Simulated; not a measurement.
**CrB2: the effect of Hubbard term**

Crystal: CrB2.

```
Cr B
1.0
     2.97000    0.00000    0.00000
    -1.48500    2.57210    0.00000
     0.00000    0.00000    3.07000
Cr B
1 2
Direct
  0.00000 0.00000 0.00000
  0.66667 0.33333 0.50000
  0.33333 0.66667 0.50000
```

Alike in all runs:

```yaml
Program: an electronic-structure code
Task: projected density of states
Functional: PBEsol
Potentials_or_basis: built-in PAW
Cutoff: "420 eV (not typed: the program's choice for these potentials)"
k_mesh: 10 × 10 × 9
Occupations: fermi-dirac, width 0.05 eV
Spin: collinear spin, ferromagnetic start
Starting_moments: "[3.0, 0.0, 0.0] μB"
Hubbard_projectors: ortho-atomic (the default)
Double_counting: fll (the default)
```

Task: One run gave: pressure -4.1 GPa; moment 1.88 μB. Which Hubbard term did it use?
A. Cr d U = 6 eV
B. Cr d U = 1 eV
C. Cr d U = 3 eV
D. Cr d U = 2 eV
E. none

Result: B.

```csv
Hubbard term,pressure (GPa),moment (μB)
none,-11.3,1.15
Cr d U = 1 eV,-4.1,1.88
Cr d U = 2 eV,0.9,2.15
Cr d U = 3 eV,5.4,2.33
Cr d U = 4 eV,11.6,2.56
Cr d U = 5 eV,18.0,2.77
Cr d U = 6 eV,25.2,2.99
Cr d U = 8 eV,36.2,3.25
```

Caveats: a cell with one magnetic atom can't hold antiferromagnetic order, which such compounds often take; the PAW data sets come from PBE, with cores solved anew for the run's functional, which leaves a small shift of forces and pressure; the magnetic or orbital state may not be the lowest (some runs); the U is typed as a test and isn't derived for this compound (some runs); the pressure on the cell as given is tens of GPa (some runs).

Timing: 8 timed runs behind this (inputs of 3 atoms) took 6.1 to 70 s of wall time each (median 26 s), on 2 threads of Arm Neoverse V2. Launch command: `dft run input.yaml --threads 2 --pin off --max-ram 5632MiB --backend cpu --events-out ev --progress --plain --runs-dir out`. The hosts were shared with other jobs. The program was a development build.
